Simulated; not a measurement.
# ZnS (Wurtzite-2H): the effect of functional

The system is ZnS (Wurtzite-2H).

```xyz
4
Lattice="3.8612 0.0000 0.0000 -1.9306 3.3439 0.0000 0.0000 0.0000 6.3160" Properties=species:S:1:pos:R:3 pbc="T T T"
Zn    1.9306    1.1146    3.1580
Zn    0.0000    2.2292    0.0000
S     1.9306    1.1146    5.5897
S     0.0000    2.2292    2.4317
```

The cell isn't the ideal one: volume scaled by 1.04.

Alike in all runs:

```yaml
Program: an electronic-structure code
Task: single point
Potentials_or_basis: all-electron LAPW, scalar-relativistic
Basis_error_allowed: 0.002 eV/atom
k_mesh: 8 × 8 × 5
Occupations: fermi-dirac, width 0.05 eV
Spin: no spin polarisation
```

```csv
functional,cutoff,gap on the mesh (eV),pressure (GPa),largest force (eV/Å)
LDA,257 eV (chosen from the basis error),1.81,-6.3,0.25
PBEsol,256 eV (chosen from the basis error),?,?,?
r2SCAN,256 eV (chosen from the basis error),2.63,-2.7,0.27
```

Q: What does the run with functional PBEsol give?

A: gap on the mesh 1.93 eV; pressure -3.9 GPa; largest force 0.26 eV/Å.

Wall time of the runs with 4 atoms in the input: PBEsol single point, 18 s; LDA single point, 23 s; r2SCAN single point, 27 s. They ran on 2 threads of Arm Neoverse V2. The times give a sense of scale, and aren't a controlled comparison. The hosts were shared, so the times are rough. The program was a development build.
